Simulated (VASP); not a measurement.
**HgSe: single point with PBEsol**

Crystal: HgSe.

```
Hg Se
1.0
     0.00171    2.83612    2.84234
     2.84330    0.01850    2.82555
     2.84954    2.82558    0.01226
Hg Se
1 1
Direct
  0.97456 0.01663 0.01496
  0.52544 0.48337 0.48504
```

The cell comes from a database or a generator and needn't be the stable form of this composition.

The cell isn't the ideal one: all atoms moved at random, cell strained at random.

```json
{
 "Program": "VASP 6.6.1",
 "Task": "single point",
 "Functional": "PBEsol",
 "Potentials or basis": "VASP PAW PBE potentials, release 64 (Hg, Se)",
 "Cutoff": "520 eV",
 "k mesh": "12 × 12 × 12",
 "Occupations": "gaussian, width 0.1 eV",
 "Spin": "no spin polarisation"
}
```

The pressure is 1.7 GPa. The largest force is 0.480 eV/Å and the band gap on the k mesh is none (metal or under the smearing width).

Forces on the atoms (eV/Å):
```
Hg  -0.447  0.135  0.111
Se   0.447 -0.135 -0.111
```

Stress tensor (GPa, compression positive):
```
 2.97  0.17  0.21
 0.17  1.14 -0.26
 0.21 -0.26  0.91
```

Levels at points of the mesh, in eV from the Fermi level:
```tsv
k point	band 7	band 8	band 9	band 10	band 11	band 12
(0.00, 0.00, 0.00)	-1.27	-1.09	-1.01	-0.93	8.64	8.92
(0.50, 0.00, 0.00)	-5.30	0.19	0.29	2.64	4.88	5.10
(0.00, 0.50, 0.00)	-5.29	0.11	0.22	2.66	4.78	5.05
(0.50, 0.50, 0.00)	-4.74	-2.75	-2.57	-1.96	5.85	9.61
(0.00, 0.00, 0.50)	-5.31	0.12	0.22	2.70	4.79	5.08
(0.50, 0.00, 0.50)	-4.75	-2.77	-2.56	-1.98	5.84	9.63
(0.00, 0.50, 0.50)	-4.89	-2.66	-2.52	-2.02	6.01	9.64
(0.50, 0.50, 0.50)	-5.36	0.08	0.22	2.79	4.81	5.20
```

It took 3.8 min on 1 thread of Intel(R) Xeon(R) 6975P-C (Granite Rapids), with other jobs on the host, peak memory 0.71 GiB.

Caveat: the PAW data sets were made with another functional, which shifts forces and pressure a little. Spin-orbit coupling is left out, which matters for the levels of Hg.
